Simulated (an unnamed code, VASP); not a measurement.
Given: the input of a run of the unnamed code on PtS2.

The input input.yaml:

```yaml
crystal:
  lattice:
    - [3.5432, 0.0, 0.0]
    - [-1.7716, 3.0685012107, 0.0]
    - [0.0, 0.0, 5.0388]
  atoms:
    - { symbol: Pt, position: [0.0, 0.0, 0.0] }
    - { symbol: S, position: [0.6666666667, 0.3333333333, 0.773] }
    - { symbol: S, position: [0.3333333333, 0.6666666667, 0.227] }
hamiltonian:
  xc: pbe
  pseudopotentials: { kind: paw }
kpoints:
  mp_grid: { grid: [9, 9, 5] }
scf:
  occupations: { method: gaussian, width: 0.024 }
output:
  forces: true
  stress: true
  eigenvalues: true
```

Potentials or basis: unnamed-code PAW.

Launch:

```console
$ dft run input.yaml --threads 2 --pin off --max-ram 5632MiB --backend cpu --events-out ev --progress --plain --runs-dir out
```

Problem. Translate it to VASP 6.6.1. Potentials there: VASP PAW PBE potentials, release 64 (Pt, S).

Solution. As run (the cutoff follows the program's own potentials):

Contents of INCAR:

```
SYSTEM = PtS2
PREC = Accurate ; ENCUT = 520
EDIFF = 1E-6 ; ISMEAR = 0
SIGMA = 0.024 ; LREAL = .False.
LASPH = .True. ; NELM = 100
ALGO = Normal ; ISIF = 2
LWAVE = .False. ; LCHARG = .False.
GGA = PE
```

File KPOINTS:

```
Automatic mesh
0
Gamma
  9 9 5
  0 0 0
```

Contents of POSCAR:

```
PtS2
1.0
    3.5432000000      0.0000000000      0.0000000000
   -1.7716000000      3.0685012107      0.0000000000
    0.0000000000      0.0000000000      5.0388000000
Pt S
1 2
Direct
    0.0000000000      0.0000000000      0.0000000000
    0.6666666667      0.3333333333      0.7730000000
    0.3333333333      0.6666666667      0.2270000000
```

Potentials or basis: VASP PAW PBE potentials, release 64 (Pt, S).

Command:

```console
$ cat potpaw_PBE.64/Pt/POTCAR potpaw_PBE.64/S/POTCAR > POTCAR
$ mpirun -np 1 vasp_std > vasp.out
```

Both were run:

|  | VASP | unnamed code | unnamed code less VASP |
| --- | --- | --- | --- |
| gap on the k mesh at the Fermi level (eV) | 1.03 | 1.02 | -0.015 |
| least direct gap on the mesh (eV) | 1.08 | 1.07 | -0.009 |
| pressure (GPa) | 11.1 | 11.6 | +0.52 |
| largest component of the traceless stress (GPa) | 0.99 | 1.17 | +0.184 |
| rms of the force components (eV/Å) | 0.572 | 0.592 | +0.0207 |

Atom by atom the forces differ by 0.021 eV/Å (rms over components). With one functional, cell and mesh, what is left measures potentials, basis and numerics. The two sets of potentials don't hold the same shells in valence.

Caveats: spin-orbit coupling is left out, which moves the levels of the heavy elements; forces of over 1 eV/Å show positions far from the minimum, so gaps and moduli don't describe the material at rest; an odd mesh through Γ misses points on the zone boundary, where band edges often lie (VASP); odd divisions of the mesh miss points on the zone boundary, where band edges often lie, so the gap on the mesh can be too wide (unnamed code). As with any semilocal functional, this PBE gap is likely too small.

Run times:

- unnamed code: 1.2 s of wall time on 2 threads of an Arm Neoverse V2, started by `dft run input.yaml --threads 2 --pin off --max-ram 5632MiB --backend cpu --events-out ev --progress --plain --runs-dir out`.

Each run was timed once on a shared host, so it is rough. A run may also have computed things that aren't shown. The unnamed code was a development build.
